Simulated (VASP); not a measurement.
# AlP (F-43m) in VASP: further runs

Runs on AlP. Level: PBE0. Tasks: single point.

Program: VASP 6.6.1. These are calculated values, not measurements. Logs are shortened: lines on timing, memory, paths and dates and some standing lists are left out, and cuts for length are marked.

## 1. The crystal as given

The structure is cubic, space group F-43m (No. 216). The conventional cell has a = 5.451 Å, b = 5.451 Å, c = 5.451 Å, α = 90.00°, β = 90.00°, γ = 90.00°. P (site symmetry -43m) is surrounded by 4 Al at 2.36 Å. Al (site symmetry -43m) has 4 P at 2.36 Å as nearest neighbours.

## 2. Single point, PBE0

Contents of POSCAR:

```
AlP
1.0
    0.0000000000      2.7255000000      2.7255000000
    2.7255000000      0.0000000000      2.7255000000
    2.7255000000      2.7255000000      0.0000000000
P Al
1 1
Direct
    0.7500000000      0.7500000000      0.7500000000
    0.0000000000      0.0000000000      0.0000000000
```

Contents of INCAR.step1:

```
ALGO     = Normal         # electronic algorithm
EDIFF    = 1E-5           # SCF threshold, eV
ENCUT    = 400            # plane-wave cutoff, eV
GGA      = PE             # functional
ISIF     = 2              # what is computed and relaxed
ISMEAR   = 0              # smearing method
LASPH    = T              # aspherical terms in the spheres
LCHARG   = F              # write CHGCAR
LREAL    = F              # projectors in reciprocal space
LWAVE    = T              # write WAVECAR
NBANDS   = 12             # bands
NELM     = 100            # most SCF steps
NKRED    = 1            
PREC     = Accurate       # precision mode
SIGMA    = 0.01           # smearing width, eV
```

Contents of INCAR.step2:

```
AEXX     = 0.25           # exact-exchange fraction
ALGO     = Normal         # electronic algorithm
EDIFF    = 1E-6           # SCF threshold, eV
ENCUT    = 400            # plane-wave cutoff, eV
GGA      = PE             # functional
ISIF     = 2              # what is computed and relaxed
ISMEAR   = 0              # smearing method
ISTART   = 1            
LASPH    = T              # aspherical terms in the spheres
LCHARG   = F              # write CHGCAR
LHFCALC  = T              # exact exchange
LREAL    = F              # projectors in reciprocal space
LWAVE    = F              # write WAVECAR
NBANDS   = 12             # bands
NELM     = 100            # most SCF steps
NKRED    = 1            
PREC     = Accurate       # precision mode
PRECFOCK = Fast         
SIGMA    = 0.01           # smearing width, eV
```

Contents of KPOINTS:

```
k-points
0
Gamma
  7 7 7
```

Potentials or basis: VASP PAW PBE potentials, release 64 (P, Al).

On the command line:

```sh
> cat potpaw_PBE.64/P/POTCAR potpaw_PBE.64/Al/POTCAR > POTCAR
> cp INCAR.step1 INCAR
> mpirun -np 1 vasp_std > vasp.out
> cp INCAR.step2 INCAR
> mpirun -np 1 vasp_std > vasp.out
```

OUTCAR:

```text
AEXX = 0.25
   EDIFF = 1E-6
   ENCUT = 400
   GGA = PE
   ISIF = 2
   ISMEAR = 0
   ISTART = 1
   LASPH = T
   LHFCALC = T
   LREAL = F
   NELM = 100
   NKRED = 1
   PREC = Accurate
   PRECFOCK = Fast

 Found     20 irreducible k-points:

 Following reciprocal coordinates:
            Coordinates               Weight
  0.000000  0.000000  0.000000      1.000000
  0.142857  0.000000  0.000000      8.000000
  0.285714  0.000000  0.000000      8.000000
  0.428571  0.000000  0.000000      8.000000
  0.142857  0.142857  0.000000      6.000000
  0.285714  0.142857  0.000000     24.000000
   k-points           NKPTS =     20   k-points in BZ     NKDIM =    343   number of bands    NBANDS=     12
   number of dos      NEDOS =    301   number of ions     NIONS =      2
   total plane-waves  NPLWV =  21952
   dimension x,y,z NGX =    28 NGY =   28 NGZ =   28
   dimension x,y,z NGXF=    56 NGYF=   56 NGZF=   56
   ions per type =               1   1
   NGX,Y,Z   is equivalent  to a cutoff of  12.08, 12.08, 12.08 a.u.
   NGXF,Y,Z  is equivalent  to a cutoff of  24.15, 24.15, 24.15 a.u.
 SYSTEM =  unknown system
   PREC   = accura    normal or accurate (medium, high low for compatibility)
   ISTART =      1    job   : 0-new  1-cont  2-samecut
   ICHARG =      0    charge: 1-file 2-atom 10-const
   ISPIN  =      1    spin polarized calculation?
   LNONCOLLINEAR =      F non collinear calculations
   LSORBIT =      F    spin-orbit coupling
   LASPH  =      T    aspherical Exc in radial PAW
   ENCUT  =  400.0 eV  29.40 Ry    5.42 a.u.   6.29  6.29  6.29*2*pi/ulx,y,z
   NELM   =    100;   NELMIN=  2; NELMDL=  0     # of ELM steps
   EDIFF  = 0.1E-05   stopping-criterion for ELM
   LREAL  =      F    real-space projection
   EDIFFG = 0.1E-04   stopping-criterion for IOM
   NSW    =      0    number of steps for IOM
   IBRION =     -1    ionic relax: 0-MD 1-quasi-New 2-CG
   NFREE  =      0    steps in history (QN), initial steepest desc. (CG)
   ISIF   =      2    stress and relaxation
   ISYM   =      3    0-nonsym 1-usesym 2-fastsym
   POTIM  = 0.5000    time-step for ionic-motion
   TEBEG  =    0.0;   TEEND  =   0.0 temperature during run
   PSTRESS=    0.0 pullay stress
   NELECT =       8.0000    total number of electrons
   NUPDOWN=      -1.0000    fix difference up-down
   EMIN   =  10.00;   EMAX   =-10.00  energy-range for DOS
   EFERMI =   0.00;   METHOD = LEGACY
   ISMEAR =     0;   SIGMA  =   0.01  broadening in eV -4-tet -1-fermi 0-gaus
   EFERMI_NEDOS =   21; number of points for ismear=-14 and -15
   IALGO  =     38    algorithm
   IMIX   =      1    mixing-type and parameters
     AMIX     =   0.40;   BMIX     =  1.00
     AMIX_MAG =   1.60;   BMIX_MAG =  1.00
  volume/ion in A,a.u.               =      20.25       136.63
  Fermi-wavevector in a.u.,A,eV,Ry     =   0.953488  1.801831 12.369596  0.909140
  Thomas-Fermi vector in A             =   2.082148
   LORBIT       =      0    0 simple, 1 ext, 2 COOP (PROOUT), +10 PAW based schemes
   GGA     = PE    functional components
   LHFCALC =     T    Hartree Fock is set to
   PRECFOCK=fast      Normal, Fast or Accurate (Low or Medium for compatibility)
   ENCUT4O =  -1.0   cutoff for four orbital integrals eV
   NKREDX  =     1    reduce k-point grid by
   NKREDY  =     1    reduce k-point grid by
   NKREDZ  =     1    reduce k-point grid by
   AEXX    =    0.2500 exact exchange contribution
   HFSCREEN=    0.0000 screening length (either q_TF or 0.3 A-1)
   HFSCREENC=   0.0000 screening length for correlation (either q_TF or 0.3 A-1)
   ENCUTFOCK=  -1.0 apply spherical cutoff to Coloumb kernel
   IVDW    =     0    specifies the selected vdW correction
   LEPSILON=     F    determine dielectric tensor
   LRPA    =     F    only Hartree local field effects (RPA)
 non-spin polarized calculation
 Gauss-broadening in eV      SIGMA  =   0.01
  energy-cutoff  :      400.00
  volume of cell :       40.49
 maximum number of plane-waves:       748
 NGX is ok and might be reduce to    28
  NGX = 16; NGY = 16; NGZ = 16

 number of electron       8.0000000 magnetization

 Free energy of the ion-electron system (eV)
  ---------------------------------------------------
  ext. energy  EPLUGINS =         0.00000000
  ---------------------------------------------------
  free energy    TOTEN  =       -12.90368310 eV

  energy without entropy =      -12.90368310  energy(sigma->0) =      -12.90368310

 E-fermi :   3.8469     XC(G=0):  -7.3122

 val. band max:        3.7899270751   @ k =   0.0000   0.0000   0.0000
 cond. band min:       6.8742088770   @ k =   0.4286   0.4286   0.0000
 fundamental gap:      3.0842818020
 Fermi energy:         3.8469176239

 k-point     1 :       0.0000    0.0000    0.0000
  band No.  band energies     occupation
      1      -9.0953      2.00000
      2       3.7899      2.00000
      3       3.7899      2.00000
      4       3.7899      2.00000
      5       8.7459      0.00000
      6      10.0073      0.00000
      7      10.0073      0.00000
      8      10.0073      0.00000
      9      14.5615      0.00000
     10      14.5615      0.00000
     11      15.9176      0.00000
     12      18.0035      0.00000

 k-point     2 :       0.1429    0.0000    0.0000
  band No.  band energies     occupation
      1      -8.8452      2.00000
      2       2.1614      2.00000
      3       3.5840      2.00000
      4       3.5840      2.00000
      5       9.1126      0.00000
      6      10.3922      0.00000
      7      10.3922      0.00000
      8      10.8354      0.00000
      9      13.9279      0.00000
     10      13.9279      0.00000
     11      16.5836      0.00000
     12      17.6165      0.00000

 k-point     3 :       0.2857    0.0000    0.0000
  band No.  band energies     occupation
      1      -8.1583      2.00000
      2      -0.3350      2.00000
      3       3.2080      2.00000
      4       3.2080      2.00000
      5       8.5714      0.00000
      6      10.6178      0.00000
      7      10.6178      0.00000
      8      13.0934      0.00000
      9      14.2920      0.00000
     10      14.2920      0.00000
     11      15.8765      0.00000
     12      20.3245      0.00000

 k-point     4 :       0.4286    0.0000    0.0000
  band No.  band energies     occupation
      1      -7.3658      2.00000
      2      -2.1367      2.00000
      3       2.9654      2.00000
      4       2.9654      2.00000
      5       8.2035      0.00000
      6      10.3220      0.00000
      7      10.3220      0.00000
      8      13.8340      0.00000
      9      16.4399      0.00000
     10      16.4399      0.00000
     11      17.0824      0.00000
     12      19.7483      0.00000

 k-point     5 :       0.1429    0.1429    0.0000
  band No.  band energies     occupation
      1      -8.7611      2.00000
      2       2.3314      2.00000
      3       3.1422      2.00000
      4       3.1422      2.00000
      5       9.1637      0.00000
      6      10.0650      0.00000
      7      11.0954      0.00000
      8      11.0954      0.00000
      9      12.8123      0.00000
     10      14.9746      0.00000
     11      17.3834      0.00000
     12      18.6543      0.00000

 k-point     6 :       0.2857    0.1429    0.0000
  band No.  band energies     occupation
      1      -8.2139      2.00000
      2       0.3995      2.00000
      3       2.6860      2.00000
      4       2.7018      2.00000
      5       8.9366      0.00000
      6      10.4302      0.00000
      7      11.1889      0.00000
      8      11.7509      0.00000
      9      14.1255      0.00000
     10      15.3849      0.00000
     11      17.4224      0.00000
     12      19.6911      0.00000

 [... further k-points ...]
[... 5 lines left out ...]
  --------------------------------------------------------------------------------------
  -------------------------------------------------------------------------------------
  Total        0.2252730      0.2252730      0.2252730     -0.0000000     -0.0000000      0.0000000
  in kB        8.9135598      8.9135598      8.9135598     -0.0000000     -0.0000000      0.0000000
  external PRESSURE =       8.9135598 kB  Pullay stress =       0.0000000 kB

 VOLUME and BASIS-vectors are now :
 -----------------------------------------------------------------------------
  energy-cutoff  :      400.00
  volume of cell :       40.49
      direct lattice vectors                 reciprocal lattice vectors
     0.000000000  2.725500000  2.725500000    -0.183452578  0.183452578  0.183452578
     2.725500000  0.000000000  2.725500000     0.183452578 -0.183452578  0.183452578
     2.725500000  2.725500000  0.000000000     0.183452578  0.183452578 -0.183452578

 POSITION                                       TOTAL-FORCE (eV/Angst)
 -----------------------------------------------------------------------------------
      4.08825      4.08825      4.08825        -0.000000     -0.000000      0.000000
      0.00000      0.00000      0.00000         0.000000      0.000000     -0.000000
 -----------------------------------------------------------------------------------
    total drift:                                0.000001      0.000001      0.000001

  FREE ENERGIE OF THE ION-ELECTRON SYSTEM (eV)
  ---------------------------------------------------
  free  energy   TOTEN  =       -12.9036830960 eV

  energy  without entropy=      -12.9036830960  energy(sigma->0) =      -12.90368310
```

It took 5 min on 1 thread of AMD EPYC 9R45 (Zen 5), shared host; peak memory 0.14 GiB.

These settings aren't checked as converged: the numbers below hold their error.

Results:

```
Free energy            : -12.9037 eV
Pressure               : 0.9 GPa
Band gap on the k mesh : 3.08 eV, indirect (least direct gap 4.96 eV)
```

Caveat: the PAW data sets were made with another functional, which shifts forces and pressure a little; an odd mesh through Γ misses points on the zone boundary, where band edges often lie.

## 3. Single point, PBE0

POSCAR is that of step 2.

INCAR.step1, as its differences from that of step 2:

```diff
@@ -2,3 +2,3 @@
 EDIFF    = 1E-5           # SCF threshold, eV
-ENCUT    = 400            # plane-wave cutoff, eV
+ENCUT    = 280            # plane-wave cutoff, eV
 GGA      = PE             # functional
```

INCAR.step2, as its differences from that of step 2:

```diff
@@ -3,3 +3,3 @@
 EDIFF    = 1E-6           # SCF threshold, eV
-ENCUT    = 400            # plane-wave cutoff, eV
+ENCUT    = 280            # plane-wave cutoff, eV
 GGA      = PE             # functional
```

Contents of KPOINTS:

```
k-points
0
Gamma
  3 3 3
```

Potentials or basis: VASP PAW PBE potentials, release 64 (P, Al).

On the command line:

```sh
> cat potpaw_PBE.64/P/POTCAR potpaw_PBE.64/Al/POTCAR > POTCAR
> cp INCAR.step1 INCAR
> mpirun -np 1 vasp_std > vasp.out
> cp INCAR.step2 INCAR
> mpirun -np 1 vasp_std > vasp.out
```

OUTCAR:

```text
AEXX = 0.25
   EDIFF = 1E-6
   ENCUT = 280
   GGA = PE
   ISIF = 2
   ISMEAR = 0
   ISTART = 1
   LASPH = T
   LHFCALC = T
   LREAL = F
   NELM = 100
   NKRED = 1
   PREC = Accurate
   PRECFOCK = Fast

 Found      4 irreducible k-points:

 Following reciprocal coordinates:
            Coordinates               Weight
  0.000000  0.000000  0.000000      1.000000
  0.333333  0.000000  0.000000      8.000000
  0.333333  0.333333  0.000000      6.000000
[... 142 lines left out ...]
     12      21.6359      0.00000

------------------------ aborting loop because EDIFF is reached ----------------------------------------

  FORCE on cell =-STRESS in cart. coord.  units (eV):
  Direction    XX          YY          ZZ          XY          YZ          ZX
  --------------------------------------------------------------------------------------
  -------------------------------------------------------------------------------------
  Total        0.5202492      0.5202492      0.5202492      0.0000000      0.0000000      0.0000000
  in kB       20.5851225     20.5851225     20.5851225      0.0000000      0.0000000      0.0000000
  external PRESSURE =      20.5851225 kB  Pullay stress =       0.0000000 kB

 VOLUME and BASIS-vectors are now :
 -----------------------------------------------------------------------------
  energy-cutoff  :      280.00
  volume of cell :       40.49
      direct lattice vectors                 reciprocal lattice vectors
     0.000000000  2.725500000  2.725500000    -0.183452578  0.183452578  0.183452578
     2.725500000  0.000000000  2.725500000     0.183452578 -0.183452578  0.183452578
     2.725500000  2.725500000  0.000000000     0.183452578  0.183452578 -0.183452578

 POSITION                                       TOTAL-FORCE (eV/Angst)
 -----------------------------------------------------------------------------------
      4.08825      4.08825      4.08825        -0.000000     -0.000000     -0.000000
      0.00000      0.00000      0.00000         0.000000      0.000000      0.000000
 -----------------------------------------------------------------------------------
    total drift:                               -0.000002      0.000001      0.000000

  FREE ENERGIE OF THE ION-ELECTRON SYSTEM (eV)
  ---------------------------------------------------
  free  energy   TOTEN  =       -12.6235757563 eV

  energy  without entropy=      -12.6235757563  energy(sigma->0) =      -12.62357576
```

OUTCAR.step1:

```text
EDIFF = 1E-5
   ENCUT = 280
   GGA = PE
   ISIF = 2
   ISMEAR = 0
[... 169 lines left out ...]
 -----------------------------------------------------------------------------------
      4.08825      4.08825      4.08825        -0.000000     -0.000000      0.000000
      0.00000      0.00000      0.00000         0.000000      0.000000     -0.000000
 -----------------------------------------------------------------------------------
    total drift:                                0.000002      0.000002      0.000002

  FREE ENERGIE OF THE ION-ELECTRON SYSTEM (eV)
  ---------------------------------------------------
  free  energy   TOTEN  =        -9.9787217655 eV

  energy  without entropy=       -9.9787217655  energy(sigma->0) =       -9.97872177
```

OSZICAR.step1:

```text
N       E                     dE             d eps       ncg     rms          rms(c)
DAV:   1     0.405459244407E+01    0.40546E+01   -0.20189E+03   104   0.290E+02
DAV:   2    -0.986858287621E+01   -0.13923E+02   -0.13259E+02   128   0.673E+01
DAV:   3    -0.104107863139E+02   -0.54220E+00   -0.54190E+00   120   0.112E+01
DAV:   4    -0.104142566416E+02   -0.34703E-02   -0.34699E-02   116   0.120E+00
DAV:   5    -0.104143002138E+02   -0.43572E-04   -0.43572E-04   124   0.126E-01    0.487E+00
DAV:   6    -0.100320108518E+02    0.38229E+00   -0.71968E-01   116   0.296E+00    0.316E+00
DAV:   7    -0.997662637360E+01    0.55384E-01   -0.27942E-01   120   0.200E+00    0.163E+00
DAV:   8    -0.997856195467E+01   -0.19356E-02   -0.20700E-02   104   0.642E-01    0.238E-01
DAV:   9    -0.997846516201E+01    0.96793E-04   -0.92261E-04   120   0.151E-01    0.976E-02
DAV:  10    -0.997870146014E+01   -0.23630E-03   -0.27769E-04   104   0.803E-02    0.144E-02
DAV:  11    -0.997872017894E+01   -0.18719E-04   -0.33983E-05   120   0.273E-02    0.103E-02
DAV:  12    -0.997872176550E+01   -0.15866E-05   -0.25326E-06    80   0.852E-03
   1 F= -.99787218E+01 E0= -.99787218E+01  d E =-.370210E-50
```

Run time: 7 s. Hardware: 1 thread of AMD EPYC 9R45 (Zen 5), shared host; peak memory 0.09 GiB.

These settings aren't checked as converged: the numbers below hold their error.

What came out:

* Free energy: -12.6236 eV
* Band gap on the k mesh: 3.77 eV, indirect (least direct gap 5.15 eV)

Caveat: the k mesh is coarse (spacing up to 0.67 Å⁻¹), so the values aren't converged, least of all with exact exchange; the cutoff is under 1.25 times the usual one of these potentials, so pressure, stress and relaxed cells hold a basis-set (Pulay) error; the PAW data sets were made with another functional, which shifts forces and pressure a little; an odd mesh through Γ misses points on the zone boundary, where band edges often lie.

## 4. For comparison

An earlier run on the cell as given: functional PBE; potentials or basis VASP PAW PBE potentials, release 64 (P, Al); cutoff 520 eV; k mesh 8 × 8 × 8; occupations fermi-dirac, width 0.05 eV; no spin polarisation.

* Pressure: 2.6 GPa
* Band gap on the k mesh: 1.57 eV, indirect (least direct gap 3.35 eV)
